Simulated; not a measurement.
The system is HgS.

```xyz
2
Lattice="0.0000 2.7908 2.7908 2.7908 0.0000 2.7908 2.7908 2.7908 0.0000" Properties=species:S:1:pos:R:3 pbc="T T T"
Hg    0.0000    0.0000    0.0000
S     2.7908    2.7908    2.7908
```

Measurements of this composition are mostly on another form, of space group No. 152.

* Program: an electronic-structure code
* Task: single point
* Functional: PBE
* Potentials or basis: built-in PAW
* Cutoff: 420 eV (not typed: the program's choice for these potentials)
* k mesh: 8 × 8 × 8
* Occupations: fermi-dirac, width 0.05 eV
* Spin: no spin polarisation

On this cell: pressure -0.6 GPa; largest force zero by symmetry; band gap on the k mesh none (metal or under the smearing width).

The same run follows on a disturbed copy (atoms moved at random, drawn with an rms of 0.05 Å):

```
CELL_PARAMETERS angstrom
0.00000 2.79076 2.79076
2.79076 0.00000 2.79076
2.79076 2.79076 0.00000
ATOMIC_POSITIONS crystal
Hg 0.98708 0.00570 0.00066
S 0.50421 0.49313 0.50371
```

Question: What changes?

Answer: The energy (extrapolated to zero smearing) moves by +1.5 meV/atom; pressure -0.5 GPa; largest force 0.095 eV/Å; band gap on the k mesh none (metal or under the smearing width).

Forces in eV/Å, atoms in the order of the input:
```
Hg  -0.039  0.085  0.018
S    0.039 -0.085 -0.018
```

Stress tensor (GPa, compression positive):
```
-0.56  0.02  0.00
 0.02 -0.39 -0.01
 0.00 -0.01 -0.59
```

Run times: of two timed runs behind this (PBE single point; inputs of 2 atoms), the shorter took 1.8 s of wall time and the longer 11 s, on one thread of Intel Xeon at 2.3 GHz. Launch command: `dft run input.yaml --threads 1 --pin off --max-ram 3584MiB --backend cpu --events-out ev --progress --plain --runs-dir out`. The hosts were shared, so the times are rough. The program was a development build.
